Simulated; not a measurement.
The cell is InF3 (started from an entry of an open crystallographic database); cell and atoms were relaxed with r2SCAN. In is surrounded by 6 F at 2.08 Å; F is surrounded by 2 In at 2.08 Å.

Space group R-3c:H (No. 167). a = 5.297 Å, b = 5.297 Å, c = 14.601 Å, α = 90.00°, β = 90.00°, γ = 120.00°

| atom | site | symmetry | x | y | z |
| --- | --- | --- | --- | --- | --- |
| In | 6b | -3. | 0.0000 | 0.0000 | 0.0000 |
| F | 18e | .2 | 0.6329 | 0.0000 | 0.2500 |

The questions ask for values computed with a PAW code on this geometry. The values are computed, non-magnetic, and not measurements.

Given (6×6×6 mesh): PBE gives an indirect gap of 4.33 eV, from F to Γ; the least direct gap is 4.39 eV at Γ.

Question: What does LDA give for the gap (6×6×6 mesh)?

Answer: LDA gives an indirect gap of 4.06 eV, from F to Γ; the least direct gap is 4.11 eV at Γ. The gap differs by -0.27 eV from PBE's.

Question: How does the gap change from PBE to DDH-PBE0 (4×4×4)?

Answer: With DDH-PBE0 the valence top lies at F and the conduction bottom at Γ, 9.28 eV higher; the smallest vertical gap, at Γ, is 9.29 eV. Least and direct gap differ so little that the kind isn't settled. The share of exact exchange is 0.424. The gap differs by +4.95 eV from PBE's.

Question: Order these levels by the gap that they give, smallest first.
A. PBE
B. r2SCAN
C. DDH-PBE0
D. Hartree-Fock
E. LDA
F. HSE06
G. PBE0

Answer: E (4.06 eV), A (4.33 eV), B (5.13 eV), F (6.46 eV), G (7.21 eV), C (9.28 eV), D (16.39 eV).

Question: Roughly how does the cost of the PBE+SOC run (6×6×6) compare with r2SCAN's (6×6×6)?

Answer: About 4 times as much (110 core-seconds against 24 core-seconds, on 4 threads of Arm Neoverse V1 (shared host)).

Question: What are ε∞ and the Born charges with r2SCAN?

Answer: The electronic dielectric tensor ε∞ is 2.21 along x and y, 2.26 along z. Born charges, averaged over directions: In +3.25, F -1.08 e.

Question: Going by these computed values, what does each step up buy?

Answer: r2SCAN covers 38 % of the step from PBE to HSE06, while HSE06 needs about 14 times r2SCAN's cost (on a coarser mesh). For gaps to 0.1 eV, spin-orbit coupling (up to 0.01 eV here) can be left out. Direct and least gap lie within 0.04 eV at some levels, so the kind of gap isn't settled.

Only the levels marked +SOC include spin-orbit coupling.

The meshes of the hybrids are coarse, so their gaps aren't converged to the digits shown.
